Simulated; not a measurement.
Crystal: CuO.

```
CELL_PARAMETERS angstrom
4.16094 0.00000 0.00000
0.00000 4.16094 0.00000
0.00000 0.00000 3.88764
ATOMIC_POSITIONS crystal
Cu 0.50000 0.00000 0.50000
Cu 0.00000 0.50000 0.50000
Cu 0.00000 0.00000 0.00000
O 0.00000 0.00000 0.50000
O 0.50000 0.00000 0.00000
O 0.00000 0.50000 0.00000
```

Measurements of this composition are mostly on another form, of space group No. 15.

Base run:

- Program: an electronic-structure code
- Functional: PBEsol
- Potentials or basis: built-in PAW
- Cutoff: 420 eV (not typed: the program's choice for these potentials)
- k mesh: 7 × 7 × 7
- Occupations: fermi-dirac, width 0.05 eV
- Spin: no spin polarisation

Its results: band gap on the k mesh none (metal or under the smearing width); pressure -5.5 GPa.

After a change of settings the same cell gave: band gap on the k mesh none (metal or under the smearing width); pressure -2.4 GPa. Which change was it?
A. hubbard terms from none to Cu d U = 5.3 eV; hubbard projectors from none to ortho-atomic (the default)
B. functional from PBEsol to r2SCAN; cutoff from 420 eV (not typed: the program's choice for these potentials) to 500 eV (not typed: the program's choice for these potentials)
C. functional from PBEsol to revPBE
D. functional from PBEsol to LDA

A.

Caveats: an odd number of electrons without spin polarisation forces a metal; a magnetic or distorted state may lie lower; the run has no spin polarisation; the PAW data sets come from PBE, with cores solved anew for the run's functional, which leaves a small shift of forces and pressure; semilocal functionals often make such compounds metallic where correlation or magnetic order opens a gap, which also shifts bond lengths (some runs); U without spin polarisation on a metal has little footing (some runs).

Runs at the PBE level aren't shown here.

Cost: 7 timed runs behind this (inputs of 6 atoms) took 12 to 22 s of wall time each (median 13 s), on 2 threads of Arm Neoverse V1 or Arm Neoverse V2. For example: PBEsol+U band structure, 16 s. Launch command: `dft run input.yaml --threads 2 --pin off --max-ram 5632MiB --backend cpu --events-out ev --progress --plain --runs-dir out`. The hosts were shared, and the program was a development build.
